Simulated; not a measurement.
Input and command of a calculation (plane waves; scalar-relativistic PAW potentials unless the input names others):

```yaml
crystal:
  lattice:
    - [1.9999996503, 1.1547003365, 8.31667]
    - [-1.9999996503, 1.1547003365, 8.31667]
    - [0.0, -2.309400673, 8.31667]
  atoms:
    - { symbol: In, position: [0.0, 0.0, 0.0] }
    - { symbol: In, position: [0.1122, 0.1122, 0.1122] }
    - { symbol: Se, position: [0.6155, 0.6155, 0.6155] }
    - { symbol: Se, position: [0.83, 0.83, 0.83] }
basis:
  ecutwfc: 420
kpoints:
  mp_grid: { grid: [12, 12, 12] }
hamiltonian:
  xc: lda
scf:
  occupations: { method: fermi_dirac, width: 0.3 }
  n_extra_bands: 0
  max_iter: 50
output:
  forces: true
  eigenvalues: true
  stress: true
```

```bash
dft run input.yaml --threads 2 --pin off --max-ram 5120MiB --backend cpu --events-out ev --progress --plain --runs-dir out
```

Q: What is wrong with this input?

A: The program refuses it, because of too few bands (scf.n_extra_bands: not typed → 0). Also changed, but not at fault: scf.occupations: {"method": "gaussian", "width": 0.03} → {"method": "fermi_dirac", "width": 0.3}. With the sound run's settings it is accepted.

Abridged log:
```
Error: inconsistent input (scf.n_extra_bands, scf.occupations.method): n_bands = 29 leaves no empty band above the 29 bands per channel that the deck's 58 electrons occupy, and the occupations search for the Fermi level (a smearing at a finite width, or tetrahedra): a level found among occupied bands alone can fill a metal as an insulator; raise scf.n_extra_bands until at least 30 bands are solved (omitted, it auto-derives to 38) (see scf.n_extra_bands in the input reference)
```